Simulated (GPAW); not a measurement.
Input of a GPAW 26.7.0 run:

File run.py:

```python
import numpy as np
from ase import Atoms
from ase.dft.bandgap import bandgap
from ase.io import write
from ase.units import GPa
from gpaw import GPAW, PW, setup_paths
from gpaw.spinorbit import soc_eigenstates

setup_paths.insert(0, '.')

atoms = Atoms(['Au', 'In', 'In'],
              cell=[[0.0, 3.251, 3.251],
                    [3.251, 0.0, 3.251],
                    [3.251, 3.251, 0.0]],
              scaled_positions=[[0.0, 0.0, 0.0],
                                [0.75, 0.75, 0.75],
                                [0.25, 0.25, 0.25]],
              pbc=True)

calc = GPAW(mode=PW(600),
            xc='PBEsol',
            kpts={'size': (7, 7, 7), 'gamma': True},
            occupations={'name': 'fermi-dirac', 'width': 0.05},
            nbands=32,
            convergence={'density': 1e-05, 'energy': 1e-05},
            maxiter=150,
            txt='gpaw.txt')
atoms.calc = calc
energy = atoms.get_potential_energy()
forces = atoms.get_forces()
stress = atoms.get_stress()
calc.write('gs.gpw')
write('result.traj', atoms)
print(f'Energy: {energy:.6f} eV')
print('Forces (eV/A):')
print(forces.round(4))
print('Stress (GPa):', (stress / GPa).round(3))
print('Fermi level:', round(calc.get_fermi_level(), 4), 'eV')
print(f'Gap: {bandgap(calc)[0]:.4f} eV, direct: {bandgap(calc, direct=True)[0]:.4f} eV')

path = atoms.cell.bandpath('GXWKGLUWLK,UX', npoints=80, eps=1e-4)
bs_calc = calc.fixed_density(kpts=path, symmetry='off', nbands=48,
                             convergence={'bands': 'CBM+6.0', 'eigenstates': 1e-6}, txt='bands.txt')
bs = bs_calc.band_structure()
bs.write('bs.json')
print(f'Gap on the path: {bandgap(bs_calc)[0]:.4f} eV')

soc = soc_eigenstates(bs_calc, theta=90, phi=45)
np.savetxt('soc_bands.dat', soc.eigenvalues(), fmt='%.4f')
mesh = soc_eigenstates('gs.gpw', theta=90, phi=45)
np.savetxt('soc_mesh.dat', mesh.eigenvalues(), fmt='%.4f')
print('Fermi level with spin-orbit coupling:', round(mesh.fermi_level, 4), 'eV')
```

Potentials or basis: PAW data sets generated in the run's folder for this functional, pw.

Command:

```bash
$ gpaw-setup -f PBEsol Au In
$ OMP_NUM_THREADS=1 python run.py
```

Q: Predict the band gap along the path.

A: None (metal or under the smearing width).

Q: Estimate the pressure.

A: 1.1 GPa.

Levels at the corners of the path, in eV from the Fermi level:
```csv
point,band 35,band 36,band 37,band 38,band 39,band 40,band 41,band 42
Γ,2.42,2.42,2.96,2.96,3.13,3.13,3.13,3.13
X,-2.08,-2.08,-1.91,-1.91,-0.21,-0.21,2.40,2.40
W,-3.73,-3.73,-2.17,-2.17,3.58,3.58,3.64,3.64
K,-3.27,-3.27,-1.23,-1.23,1.06,1.06,4.38,4.38
Γ,2.42,2.42,2.96,2.96,3.13,3.13,3.13,3.13
L,0.32,0.32,1.23,1.23,1.78,1.78,2.77,2.77
U,-3.27,-3.27,-1.23,-1.23,1.06,1.06,4.38,4.38
W,-3.73,-3.73,-2.17,-2.17,3.58,3.58,3.64,3.64
L,0.32,0.32,1.23,1.23,1.78,1.78,2.77,2.77
K,-3.27,-3.27,-1.23,-1.23,1.06,1.06,4.38,4.38
U,-3.27,-3.27,-1.23,-1.23,1.06,1.06,4.38,4.38
X,-2.08,-2.08,-1.91,-1.91,-0.21,-0.21,2.40,2.40
```

Caveat: with these Cu and Au data sets, volumes or pressures lay over 1.5 % or 2 GPa off other programs in two to four cells of ten; spin-orbit coupling was added after a scalar SCF, so levels and gaps hold it while energy, forces, pressure and moments don't; this program's spin-orbit splittings come out too wide for heavy elements.

The PBEsol band structure behind this (3 atoms in its input) needed 2.6 min of wall time on one thread of Intel Xeon Platinum 8259CL (Skylake/Cascade Lake). The host was shared with other jobs.
